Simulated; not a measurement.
NbRh: one input, then a changed one

The geometry is COD entry 2310202, unchecked; take it as a test cell. The listed cell was then made from it by scaling, straining or moving an atom.

First run: DFT, PBE, PAW with the program's default frozen-core files, scalar-relativistic.

Command: `dft run input.yaml --threads 1 --pin off --max-ram 2048MiB --backend cpu --events-out ev --progress --plain --runs-dir out` The run took 7.3 s on 1 thread of Arm Neoverse V1, on a shared host, peak memory 0.43 GiB.

```yaml
crystal:
  lattice:
    - [2.8608217406, 0.0, 0.0]
    - [0.0, 2.8608217406, 0.0]
    - [0.0, 0.0, 3.8342259007]
  atoms:
    - { symbol: Nb, position: [0.0, 0.0, 0.0] }
    - { symbol: Rh, position: [0.5, 0.5, 0.5] }
kpoints:
  mp_grid: { grid: [14, 14, 11] }
scf:
  occupations: { method: fermi_dirac, width: 0.05 }
hamiltonian:
  xc: pbe
  pseudopotentials: { kind: paw }
output:
  forces: true
  stress: true
  eigenvalues: true
  efg: { contact_densities: true }
```

Result: converged; pressure 2.77 GPa; no gap on the k mesh; 6 SCF iterations.

The input is then changed:

```diff
@@ -19,3 +19,5 @@
   eigenvalues: true
   efg: { contact_densities: true }
+basis:
+  ecutwfc: "550 eV"
```

(1) What does the second run give?

Answers

(1) It converged; energy at zero smearing -1.6 meV/atom from the first run; pressure 2.76 GPa; no gap on the k mesh; 6 SCF iterations.
